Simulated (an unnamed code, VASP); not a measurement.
# HgSe: VASP beside the unnamed code

The input INCAR:

```
SYSTEM = HgSe
PREC = Accurate
ENCUT = 600
EDIFF = 1E-6
ISMEAR = -1
SIGMA = 0.05
LREAL = .False.
LASPH = .True.
NELM = 100
ALGO = Fast
ISIF = 3
LWAVE = .False.
LCHARG = .False.
GGA = B5
ALDAX = 1.0
AGGAX = 1.0
AGGAC = 1.0
ALDAC = 0.0
IVDW = 13
VDW_S6 = 1.0
VDW_S8 = 2.34076671
VDW_A1 = 0.44488865
VDW_A2 = 4.0933009
IBRION = 2
NSW = 80
EDIFFG = -0.01
```

Contents of KPOINTS:

```
Automatic mesh
0
Gamma
  8 8 8
  0 0 0
```

POSCAR

```
HgSe
1.0
    0.0000000000      3.0390000000      3.0390000000
    3.0390000000      0.0000000000      3.0390000000
    3.0390000000      3.0390000000      0.0000000000
Hg Se
1 1
Direct
    0.0000000000      0.0000000000      0.0000000000
    0.7500000000      0.7500000000      0.7500000000
```

Contents of input.yaml:

```yaml
crystal:
  lattice:
    - [0.0, 3.039, 3.039]
    - [3.039, 0.0, 3.039]
    - [3.039, 3.039, 0.0]
  atoms:
    - { symbol: Hg, position: [0.0, 0.0, 0.0] }
    - { symbol: Se, position: [0.75, 0.75, 0.75] }
kpoints:
  mp_grid: { grid: [8, 8, 8] }
scf:
  occupations: { method: fermi_dirac, width: 0.05 }
hamiltonian:
  xc: blyp
  dispersion: d4
  pseudopotentials: { kind: all_electron, lapw: { basis_error: 0.001 } }
output:
  forces: true
  stress: true
relax:
  f_tol: 0.01
  max_steps: 60
  cell: {}
```

Alike in both runs: task relaxation of cell and atoms; functional BLYP; dispersion D4; k mesh 8 × 8 × 8; occupations fermi-dirac, width 0.05 eV; no spin polarisation.

```csv
,VASP,unnamed code
version,VASP 6.6.1,unnamed code
potentials or method,"VASP PAW PBE potentials, release 64 (Hg, Se)","all-electron LAPW, scalar-relativistic"
plane-wave cutoff (eV),600,see its input
```

|  | VASP | unnamed code | unnamed code less VASP |
| --- | --- | --- | --- |
| relaxed volume (Å³/atom) | 30.53 | 30.25 | -0.270 |
| relaxed cell length with the largest relative difference (Å) | 4.420 | 4.407 | -0.0131 |
| energy change over the relaxation (meV/atom) | -33 | -26 | +7.2 |

The unnamed code ran all-electron here, so the differences hold the error of VASP's frozen core and of both bases.

Caveats: the PAW data sets were made with another functional, which shifts forces and pressure a little (VASP); pairwise dispersion overbinds metals, which lowers pressure and volume (VASP). Spin-orbit coupling is left out, which matters for the levels of Hg. Zero-point motion and thermal expansion aren't in these numbers.

Cost of the runs:

|  | VASP | unnamed code |
| --- | --- | --- |
| wall time | not given | 107 s |
| run on | 1 core | 1 thread |
| processor | Intel Xeon Platinum 8488C (Sapphire Rapids) | Intel Xeon at 2.5 GHz (Skylake/Cascade Lake) |
| launch command | `mpirun -np 1 vasp_std > vasp.out` | `dft run input.yaml --threads 1 --pin off --max-ram 3072MiB --backend cpu --events-out ev --progress --plain --runs-dir out` |

Each run was timed once on a host shared with other jobs, which can slow it. The unnamed code's time covers its whole relaxation, of 5 steps. The unnamed code was a development build. These times show the scale of the cost.
